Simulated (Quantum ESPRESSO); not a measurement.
# HoSb (Fm-3m) in Quantum ESPRESSO: band structure with rev-vdW-DF2

Aim: the band structure of HoSb with rev-vdW-DF2.

All numbers are computed with Quantum ESPRESSO 7.5; they aren't measurements. Logs are shortened: lines on timing, memory, paths and dates and some standing lists are left out, and cuts for length are marked.

**1. The structure**

The structure is cubic, space group Fm-3m (No. 225). The conventional cell has a = 6.130 Å, b = 6.130 Å, c = 6.130 Å, α = 90.00°, β = 90.00°, γ = 90.00°. Ho (site symmetry m-3m) has 6 Sb at 3.06 Å as nearest neighbours. Sb (site symmetry m-3m) is surrounded by 6 Ho at 3.06 Å.

**2. Band structure, rev-vdW-DF2, collinear spin, ferromagnetic start**

Input file pw.in:

```
&CONTROL
  calculation = 'scf'
  prefix = 'pwscf'
  outdir = './tmp'
  pseudo_dir = './pseudo'
  tprnfor = .true.
  tstress = .true.
  disk_io = 'low'
/
&SYSTEM
  ibrav = 0
  nat = 2
  ntyp = 2
  ecutwfc = 55
  ecutrho = 440
  nbnd = 29
  input_dft = 'vdw-df2-b86r'
  occupations = 'smearing'
  smearing = 'fd'
  degauss = 0.00367493
  nspin = 2
  starting_magnetization(1) = 0.1905
  starting_magnetization(2) = 0
/
&ELECTRONS
  conv_thr = 4d-10
  electron_maxstep = 120
  mixing_beta = 0.3
/
ATOMIC_SPECIES
Ho   164.9303 Ho.paw.z_21.atompaw.wentzcovitch.v1.2.upf
Sb   121.7600 sb_pbe_v1.4.uspp.F.UPF
CELL_PARAMETERS bohr
   0.0000000000    5.7920105720    5.7920105720
   5.7920105720    0.0000000000    5.7920105720
   5.7920105720    5.7920105720    0.0000000000
ATOMIC_POSITIONS bohr
Ho     0.0000000000    0.0000000000    0.0000000000
Sb     5.7920105720    5.7920105720    5.7920105720
K_POINTS automatic
8 8 8 0 0 0
```

Input file pp_density.in:

```
&INPUTPP
  prefix = 'pwscf'
  outdir = './tmp'
  filplot = 'density.dat'
  plot_num = 0
/
&PLOT
  nfile = 1
  filepp(1) = 'density.dat'
  iflag = 3
  output_format = 6
  fileout = 'density.cube'
/
```

Input file pp_potential.in:

```
&INPUTPP
  prefix = 'pwscf'
  outdir = './tmp'
  filplot = 'potential.dat'
  plot_num = 11
/
&PLOT
  nfile = 1
  filepp(1) = 'potential.dat'
  iflag = 3
  output_format = 6
  fileout = 'potential.cube'
/
```

Input file pp_spin.in:

```
&INPUTPP
  prefix = 'pwscf'
  outdir = './tmp'
  filplot = 'spin.dat'
  plot_num = 6
/
&PLOT
  nfile = 1
  filepp(1) = 'spin.dat'
  iflag = 3
  output_format = 6
  fileout = 'spin.cube'
/
```

Input file bands.in:

```
&CONTROL
  calculation = 'bands'
  prefix = 'pwscf'
  outdir = './tmp'
  pseudo_dir = './pseudo'
  disk_io = 'low'
  verbosity = 'high'
/
&SYSTEM
  ibrav = 0
  nat = 2
  ntyp = 2
  ecutwfc = 55
  ecutrho = 440
  nbnd = 29
  input_dft = 'vdw-df2-b86r'
  occupations = 'smearing'
  smearing = 'fd'
  degauss = 0.00367493
  nspin = 2
  starting_magnetization(1) = 0.1905
  starting_magnetization(2) = 0
/
&ELECTRONS
  conv_thr = 1d-08
  electron_maxstep = 120
  mixing_beta = 0.3
  diago_full_acc = .true.
/
ATOMIC_SPECIES
Ho   164.9303 Ho.paw.z_21.atompaw.wentzcovitch.v1.2.upf
Sb   121.7600 sb_pbe_v1.4.uspp.F.UPF
CELL_PARAMETERS bohr
   0.0000000000    5.7920105720    5.7920105720
   5.7920105720    0.0000000000    5.7920105720
   5.7920105720    5.7920105720    0.0000000000
ATOMIC_POSITIONS bohr
Ho     0.0000000000    0.0000000000    0.0000000000
Sb     5.7920105720    5.7920105720    5.7920105720
K_POINTS crystal
60
 0.0000000000  0.0000000000  0.0000000000 1
 0.0625000000  0.0000000000  0.0625000000 1
 0.1250000000  0.0000000000  0.1250000000 1
 0.1875000000  0.0000000000  0.1875000000 1
 0.2500000000  0.0000000000  0.2500000000 1
 0.3125000000  0.0000000000  0.3125000000 1
 0.3750000000  0.0000000000  0.3750000000 1
 0.4375000000  0.0000000000  0.4375000000 1
 0.5000000000  0.0000000000  0.5000000000 1
 0.5000000000  0.0625000000  0.5625000000 1
 0.5000000000  0.1250000000  0.6250000000 1
 0.5000000000  0.1875000000  0.6875000000 1
 0.5000000000  0.2500000000  0.7500000000 1
 0.4375000000  0.3125000000  0.7500000000 1
 0.3750000000  0.3750000000  0.7500000000 1
 0.3375000000  0.3375000000  0.6750000000 1
 0.3000000000  0.3000000000  0.6000000000 1
 0.2625000000  0.2625000000  0.5250000000 1
 0.2250000000  0.2250000000  0.4500000000 1
 0.1875000000  0.1875000000  0.3750000000 1
 0.1500000000  0.1500000000  0.3000000000 1
 0.1125000000  0.1125000000  0.2250000000 1
 0.0750000000  0.0750000000  0.1500000000 1
 0.0375000000  0.0375000000  0.0750000000 1
 0.0000000000  0.0000000000  0.0000000000 1
 0.0625000000  0.0625000000  0.0625000000 1
 0.1250000000  0.1250000000  0.1250000000 1
 0.1875000000  0.1875000000  0.1875000000 1
 0.2500000000  0.2500000000  0.2500000000 1
 0.3125000000  0.3125000000  0.3125000000 1
 0.3750000000  0.3750000000  0.3750000000 1
 0.4375000000  0.4375000000  0.4375000000 1
 0.5000000000  0.5000000000  0.5000000000 1
 0.5250000000  0.4500000000  0.5250000000 1
 0.5500000000  0.4000000000  0.5500000000 1
 0.5750000000  0.3500000000  0.5750000000 1
 0.6000000000  0.3000000000  0.6000000000 1
 0.6250000000  0.2500000000  0.6250000000 1
 0.5833333333  0.2500000000  0.6666666667 1
 0.5416666667  0.2500000000  0.7083333333 1
 0.5000000000  0.2500000000  0.7500000000 1
 0.5000000000  0.2857142857  0.7142857143 1
 0.5000000000  0.3214285714  0.6785714286 1
 0.5000000000  0.3571428571  0.6428571429 1
 0.5000000000  0.3928571429  0.6071428571 1
 0.5000000000  0.4285714286  0.5714285714 1
 0.5000000000  0.4642857143  0.5357142857 1
 0.5000000000  0.5000000000  0.5000000000 1
 0.4821428571  0.4821428571  0.5357142857 1
 0.4642857143  0.4642857143  0.5714285714 1
 0.4464285714  0.4464285714  0.6071428571 1
 0.4285714286  0.4285714286  0.6428571429 1
 0.4107142857  0.4107142857  0.6785714286 1
 0.3928571429  0.3928571429  0.7142857143 1
 0.3750000000  0.3750000000  0.7500000000 1
 0.6250000000  0.2500000000  0.6250000000 1
 0.5937500000  0.1875000000  0.5937500000 1
 0.5625000000  0.1250000000  0.5625000000 1
 0.5312500000  0.0625000000  0.5312500000 1
 0.5000000000  0.0000000000  0.5000000000 1
```

Potentials or basis: SSSP 1.3 efficiency PBE.

Run with:

```bash
> OMP_NUM_THREADS=1 pw.x -in pw.in > pw.out
> OMP_NUM_THREADS=1 pp.x -in pp_density.in > pp_density.out
> OMP_NUM_THREADS=1 pp.x -in pp_potential.in > pp_potential.out
> OMP_NUM_THREADS=1 pp.x -in pp_spin.in > pp_spin.out
> OMP_NUM_THREADS=1 pw.x -in bands.in > bands.out
```

pw.out:

```text
This program is part of the open-source Quantum ESPRESSO suite
     for quantum simulation of materials; please cite
         "P. Giannozzi et al., J. Phys.:Condens. Matter 21 395502 (2009);
         "P. Giannozzi et al., J. Phys.:Condens. Matter 29 465901 (2017);
         "P. Giannozzi et al., J. Chem. Phys. 152 154105 (2020);
     in publications or presentations arising from this work. More details at

     file Ho.paw.z_21.atompaw.wentzcovitch.v1.2.upf: wavefunction(s)  6S 0P 5D 0D 4F 0F renormalized

     IMPORTANT: XC functional enforced from input :
     Exchange-correlation= VDW-DF2-B86R
                           (   1   4  26   0   2   0   0)
     Any further DFT definition will be discarded
     Please, verify this is what you really want

     Message from routine setup:
     using ibrav=0 with symmetry is DISCOURAGED, use correct ibrav instead

     G-vector sticks info
     --------------------
     sticks:   dense  smooth     PW     G-vecs:    dense   smooth      PW
     Sum        2053    1027    301                60495    21547    3479

     Using Slab Decomposition

     bravais-lattice index     =            0
     lattice parameter (alat)  =       8.1911  a.u.
     unit-cell volume          =     388.6136 (a.u.)^3
     number of atoms/cell      =            2
     number of atomic types    =            2
     number of electrons       =        36.00
     number of Kohn-Sham states=           29
     kinetic-energy cutoff     =      55.0000  Ry
     charge density cutoff     =     440.0000  Ry
     scf convergence threshold =      4.0E-10
     mixing beta               =       0.3000
     number of iterations used =            8  plain     mixing
     Exchange-correlation= VDW-DF2-B86R
                           (   1   4  26   0   2   0   0)

     celldm(1)=   8.191140  celldm(2)=   0.000000  celldm(3)=   0.000000
     celldm(4)=   0.000000  celldm(5)=   0.000000  celldm(6)=   0.000000

     crystal axes: (cart. coord. in units of alat)
               a(1) = (   0.000000   0.707107   0.707107 )
               a(2) = (   0.707107   0.000000   0.707107 )
               a(3) = (   0.707107   0.707107   0.000000 )

     reciprocal axes: (cart. coord. in units 2 pi/alat)
               b(1) = ( -0.707107  0.707107  0.707107 )
               b(2) = (  0.707107 -0.707107  0.707107 )
               b(3) = (  0.707107  0.707107 -0.707107 )

     PseudoPot. # 1 for Ho read from file:
     Ho.paw.z_21.atompaw.wentzcovitch.v1.2.upf
     Pseudo is Projector augmented-wave + core cor, Zval = 21.0
     Generated using ATOMPAW code
     Shape of augmentation charge: BESSEL
     Using radial grid of 1114 points,  8 beta functions with:
                l(1) =   0
                l(2) =   0
                l(3) =   1
                l(4) =   1
                l(5) =   2
                l(6) =   2
                l(7) =   3
                l(8) =   3
     Q(r) pseudized with 0 coefficients

     PseudoPot. # 2 for Sb read from file:
     sb_pbe_v1.4.uspp.F.UPF
     Pseudo is Ultrasoft + core correction, Zval = 15.0
     Generated by new atomic code, or converted to UPF format
     Using radial grid of  891 points,  6 beta functions with:
                l(1) =   0
                l(2) =   0
                l(3) =   1
                l(4) =   1
                l(5) =   2
                l(6) =   2
     Q(r) pseudized with  8 coefficients,  rinner =    1.350   1.350   1.350
                                                       1.350   1.350

     atomic species   valence    mass     pseudopotential
     Ho               21.00   164.93030     Ho( 1.00)
     Sb               15.00   121.76000     Sb( 1.00)

     Starting magnetic structure
[... 73 lines left out ...]

     %%%%%%%%%%%%%%%%%%%%%%%%%%%%%%%%%%%%%%%%%%%%%%%%%%%%%%%%%%%%%%%%%%%%%%%%
     %                                                                      %
     %  vdW-DF NEWS:                                                        %
     %                                                                      %
     %  * vdW-DF3 is now available. DOI: 10.1021/acs.jctc.0c00471           %
     %    use with input_dft = 'vdW-DF3-opt1' or 'vdW-DF3-opt2'             %
     %                                                                      %
     %  * Unscreened and range-separated hybrid vdW-DF-cx functionals       %
     %    DOI: 10.1063/1.4986522 and 10.1088/1361-648X/ac2ad2               %
     %    use with input_dft = 'vdW-DF-cx0'    and 'vdW-DF-ahcx'            %
     %  * Unscreened and range-separated hybrid vdW-DF2-b86r functionals    %
     %    DOI: 10.1063/1.4986522 and DOI: 10.1103/PhysRevX.12.041003        %
     %    use with input_dft = 'vdW-DF2-br0' and 'vdW-DF2-ahbr'             %
     %                                                                      %
     %%%%%%%%%%%%%%%%%%%%%%%%%%%%%%%%%%%%%%%%%%%%%%%%%%%%%%%%%%%%%%%%%%%%%%%%

     Starting wfcs are   41 randomized atomic wfcs

     Self-consistent Calculation

     iteration #  1     ecut=    55.00 Ry     beta= 0.30
     Davidson diagonalization with overlap
     ethr =  1.00E-02,  avg # of iterations =  5.7

     total energy              =   -1008.09156204 Ry
     estimated scf accuracy    <       5.93081932 Ry
[... 54 lines left out ...]
     iteration #  7     ecut=    55.00 Ry     beta= 0.30
     Davidson diagonalization with overlap
     ethr =  1.00E-02,  avg # of iterations =  1.2

     negative rho (up, down):  2.486E-03 0.000E+00

     total energy              =   -1052.56936545 Ry
     estimated scf accuracy    <      67.43423765 Ry

     total magnetization       =     0.60 Bohr mag/cell
     absolute magnetization    =     0.60 Bohr mag/cell
[... 28 lines left out ...]
     total magnetization       =     0.16 Bohr mag/cell
     absolute magnetization    =     0.18 Bohr mag/cell

[... 41 further cycles ...]
     iteration # 52     ecut=    55.00 Ry     beta= 0.30
     Davidson diagonalization with overlap
     ethr =  4.63E-10,  avg # of iterations =  2.0

     total energy              =   -1011.08623331 Ry
     estimated scf accuracy    <       0.00000144 Ry
[... 84 lines left out ...]
     iteration # 61     ecut=    55.00 Ry     beta= 0.30
     Davidson diagonalization with overlap
     ethr =  1.01E-11,  avg # of iterations =  1.0

     Magnetic moment per site  (integrated on atomic sphere of radius R)
     atom   1 (R=0.292)  charge= 18.8706  magn=  3.6888
     atom   2 (R=0.292)  charge= 13.3255  magn=  0.0436

     End of self-consistent calculation

 ------ SPIN UP ------------

          k = 0.0000 0.0000 0.0000 (  2685 PWs)   bands (ev):

   -36.7378 -16.0734 -16.0734 -16.0392 -16.0392 -16.0392 -11.5819 -11.5819
   -11.5819   1.8227   8.5275   8.5275   8.5275   8.6688   8.6688   8.6688
     8.6719  12.8842  12.8842  12.8842  13.3888  13.3888  13.3888  14.1424
    14.1424  15.9119  18.9367  24.1843  24.1843
[... 178 lines left out ...]
   -36.7344 -16.0807 -16.0742 -16.0372 -16.0370 -16.0338 -11.6501 -11.6366
   -11.5879   3.3074   8.4694   8.5863   8.6105   8.6240   8.6355   8.6388
     8.7032   8.8400   9.7142  10.2875  14.5245  14.7745  15.7349  16.2352
    17.3345  18.9328  20.6454  20.8285  22.2132

          k =-0.7071 0.1768-0.0000 (  2670 PWs)   bands (ev):

   -36.7342 -16.0749 -16.0714 -16.0401 -16.0341 -16.0328 -11.6623 -11.6253
   -11.6120   3.1731   8.5617   8.5687   8.6040   8.6311   8.6332   8.6364
     8.7071   9.2180  10.3629  10.4001  13.0786  14.9223  15.9675  16.2449
    16.3215  18.0016  21.5568  22.0923  23.2173

          k =-0.7071 0.3536 0.0000 (  2656 PWs)   bands (ev):

   -36.7341 -16.0790 -16.0714 -16.0373 -16.0373 -16.0328 -11.6435 -11.6435
   -11.6061   3.2970   8.5648   8.5900   8.5900   8.6273   8.6334   8.6334
     8.7072   9.6097   9.6097   9.7102  14.7470  14.7470  14.9714  16.3239
    16.7915  20.1428  20.7313  21.2371  21.2371

 ------ SPIN DOWN ----------

          k = 0.0000 0.0000 0.0000 (  2685 PWs)   bands (ev):

   -35.1083 -16.0652 -16.0652 -16.0316 -16.0316 -16.0316 -10.4292 -10.4292
   -10.4292   1.9087  11.1670  11.1670  11.1670  11.4631  11.5532  11.5532
    11.5532  13.2729  13.2729  13.2729  13.6514  13.6514  13.6514  14.4843
    14.4843  16.0498  19.0623  24.4794  24.4794
[... 178 lines left out ...]
   -35.1041 -16.0706 -16.0653 -16.0296 -16.0294 -16.0263 -10.5126 -10.4944
   -10.4407   3.3940   8.7974   9.8210  10.3291  11.4871  11.4916  11.5045
    11.5184  11.5384  11.5443  11.6156  14.8262  15.0889  16.1083  16.6365
    17.7395  19.1798  20.8804  21.1920  22.4646

          k =-0.7071 0.1768-0.0000 (  2670 PWs)   bands (ev):

   -35.1039 -16.0659 -16.0630 -16.0325 -16.0266 -16.0252 -10.5249 -10.4807
   -10.4671   3.2464   9.3661  10.2768  10.3670  11.4944  11.5065  11.5149
    11.5243  11.5303  11.5387  11.7226  13.3616  15.2437  16.3632  16.6336
    16.7665  18.3932  21.7176  22.4251  23.4751

          k =-0.7071 0.3536 0.0000 (  2656 PWs)   bands (ev):

   -35.1038 -16.0691 -16.0630 -16.0296 -16.0296 -16.0252 -10.5025 -10.5025
   -10.4623   3.3758   9.6784   9.7215   9.7215  11.4925  11.4925  11.5098
    11.5098  11.5378  11.5386  11.6150  15.0488  15.0488  15.3059  16.7695
    17.2426  20.3679  21.1090  21.5053  21.5053

     the Fermi energy is    11.5245 ev

!    total energy              =   -1011.08623334 Ry
     estimated scf accuracy    <          1.6E-10 Ry
     smearing contrib. (-TS)   =      -0.01482010 Ry
     internal energy E=F+TS    =   -1011.07141324 Ry

     The total energy is F=E-TS. E is the sum of the following terms:
     one-electron contribution =    -292.59081351 Ry
     hartree contribution      =     160.35271212 Ry
     xc contribution           =     -74.69640949 Ry
     ewald contribution        =    -322.86283082 Ry
     one-center paw contrib.   =    -481.27407154 Ry

     total magnetization       =     3.81 Bohr mag/cell
     absolute magnetization    =     3.81 Bohr mag/cell

     convergence has been achieved in  61 iterations

     Forces acting on atoms (cartesian axes, Ry/au):

     atom    1 type  1   force =     0.00000000   -0.00000000   -0.00000000
     atom    2 type  2   force =     0.00000000    0.00000000   -0.00000000

     Total force =     0.000000     Total SCF correction =     0.000000

     Computing stress (Cartesian axis) and pressure

          total   stress  (Ry/bohr**3)                   (kbar)     P=       12.64
   0.00008590   0.00000000  -0.00000000           12.64        0.00       -0.00
   0.00000000   0.00008590  -0.00000000            0.00       12.64       -0.00
  -0.00000000  -0.00000000   0.00008590           -0.00       -0.00       12.64

=------------------------------------------------------------------------------=
   JOB DONE.
=------------------------------------------------------------------------------=
```

It took 19 min on 1 thread of Arm Neoverse V1, shared host; peak memory 0.7 GiB.

Results:

| Item | Value |
| --- | --- |
| Free energy | -13756.5290 eV |
| Pressure | 1.3 GPa |
| Band gap on the k mesh | none (metal or under the smearing width) |
| Net moment | 3.81 μB per cell |
| Absolute moment | 3.81 μB per cell |
| Site moments | Ho +3.69; Sb +0.04 μB |
| Valence electrons inside the program's atomic spheres | Ho 18.87; Sb 13.33 |

Levels at the corners of the path, in eV from the Fermi level:
Spin up:
| point | band 18 | band 19 | band 20 | band 21 | band 22 | band 23 |
| --- | --- | --- | --- | --- | --- | --- |
| Γ | 1.36 | 1.36 | 1.36 | 1.86 | 1.86 | 1.86 |
| X | -2.42 | -0.14 | -0.14 | 0.17 | 3.15 | 3.59 |
| W | -1.91 | -1.91 | -1.81 | 3.22 | 3.22 | 3.45 |
| K | -2.22 | -2.20 | -0.79 | 1.71 | 4.26 | 4.32 |
| Γ | 1.36 | 1.36 | 1.36 | 1.86 | 1.86 | 1.86 |
| L | -2.82 | -1.33 | -1.33 | 3.99 | 3.99 | 4.06 |
| U | -2.22 | -2.20 | -0.79 | 1.71 | 4.26 | 4.32 |
| W | -1.91 | -1.91 | -1.81 | 3.22 | 3.22 | 3.45 |
| L | -2.82 | -1.33 | -1.33 | 3.99 | 3.99 | 4.06 |
| K | -2.22 | -2.20 | -0.79 | 1.71 | 4.26 | 4.32 |
| U | -2.22 | -2.20 | -0.79 | 1.71 | 4.26 | 4.32 |
| X | -2.42 | -0.14 | -0.14 | 0.17 | 3.15 | 3.59 |
Spin down:
```tsv
point	band 12	band 13	band 14	band 15	band 16	band 17	band 18	band 19	band 20	band 21
Γ	-0.36	-0.36	-0.06	0.03	0.03	0.03	1.75	1.75	1.75	2.13
X	-0.63	-0.63	-0.03	-0.02	-0.01	-0.01	0.01	0.36	0.57	0.57
W	-1.80	-1.80	-0.03	-0.03	-0.02	-0.02	0.01	0.01	0.09	3.52
K	-2.05	-0.88	-0.03	-0.03	-0.02	0.00	0.00	0.01	0.20	1.98
Γ	-0.36	-0.36	-0.06	0.03	0.03	0.03	1.75	1.75	1.75	2.13
L	-1.18	-1.18	-0.06	-0.04	-0.04	0.01	0.01	0.02	0.03	4.33
U	-2.05	-0.88	-0.03	-0.03	-0.02	0.00	0.00	0.01	0.20	1.98
W	-1.80	-1.80	-0.03	-0.03	-0.02	-0.02	0.01	0.01	0.09	3.52
L	-1.18	-1.18	-0.06	-0.04	-0.04	0.01	0.01	0.02	0.03	4.33
K	-2.05	-0.88	-0.03	-0.03	-0.02	0.00	0.00	0.01	0.20	1.98
U	-2.05	-0.88	-0.03	-0.03	-0.02	0.00	0.00	0.01	0.20	1.98
X	-0.63	-0.63	-0.03	-0.02	-0.01	-0.01	0.01	0.36	0.57	0.57
```

Caveat: the potentials were made for another functional, which shifts forces and pressure; the magnetic or orbital state may not be the lowest; spin-orbit coupling is left out, which moves the levels of the heavy elements; without U or exact exchange the f levels are misplaced, which can close gaps and shift moments and volumes. The state reached can hang on the start; a lower one may exist.
